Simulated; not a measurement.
## LiCNO: what symmetry allows forces and stress to be

```
CELL_PARAMETERS angstrom
1.66659 0.94005 4.74962
-1.66659 0.94005 4.74962
0.00000 -1.90668 4.75492
ATOMIC_POSITIONS crystal
Li 0.00556 0.00556 0.98550
C 0.49330 0.49330 0.53206
N 0.42555 0.42555 0.38400
O 0.57560 0.57560 0.59845
```

All numbers below come from an electronic-structure code, DFT PBEsol, scalar-relativistic, plane waves, PAW.

Cutoff 420 eV; k points 9×9×9 on the computed 4-atom cell (Γ-centred); Gaussian smearing, width 0.02 eV; no spin polarisation.

This distorted cell has space group Cm, with 2 operations.

Question: Without a calculation: in which directions can each atom feel a force?

Answer: A force must be left unchanged by every operation that keeps its atom in place, so it lies in the space that those operations leave fixed. Atoms that the group maps onto each other feel forces of one size.
| atom | site symmetry | operations at the site | equivalent to atom | allowed force (Cartesian) |
| --- | --- | --- | --- | --- |
| Li1 | m | 2 | 1 | in the plane normal to (1.00, 0.00, 0.00) |
| C2 | m | 2 | 2 | in the plane normal to (1.00, 0.00, 0.00) |
| N3 | m | 2 | 3 | in the plane normal to (1.00, 0.00, 0.00) |
| O4 | m | 2 | 4 | in the plane normal to (1.00, 0.00, 0.00) |

That leaves 8 independent force components of 12, tied by 2 conditions that the forces sum to zero, so 6 remain. A relaxation in this cell that keeps the symmetry moves the atoms in these directions alone.

Question: And the stress tensor?

Answer: It must be invariant under the point group, which leaves 4 independent components: xz, xy vanish.

Question: Do the computed values obey this?

Answer: Yes. Forces (eV/Å):
```
Li1   0.000   0.012   1.214
C2    0.000   1.447 -21.688
N3    0.000  -1.346   8.102
O4    0.000  -0.113  12.372
```

Stress (GPa, compression positive, xx yy zz yz xz xy): -0.17 -0.39 6.09 5.31 0.00 0.00. The program imposes the same operations on density, forces and stress, so this confirms the analysis and is no independent test of the calculation.

 Some atoms are far too close here, so the PAW spheres overlap strongly and the numbers are rough.

Run time: the PBEsol single point behind this (4 atoms in its input) took 8.7 s (wall time) on one thread (processor not recorded). The command was `dft run input.yaml --threads 1 --pin off --max-ram 1331MiB --backend cpu --events-out ev --progress --plain --runs-dir out`. The program was a development build.
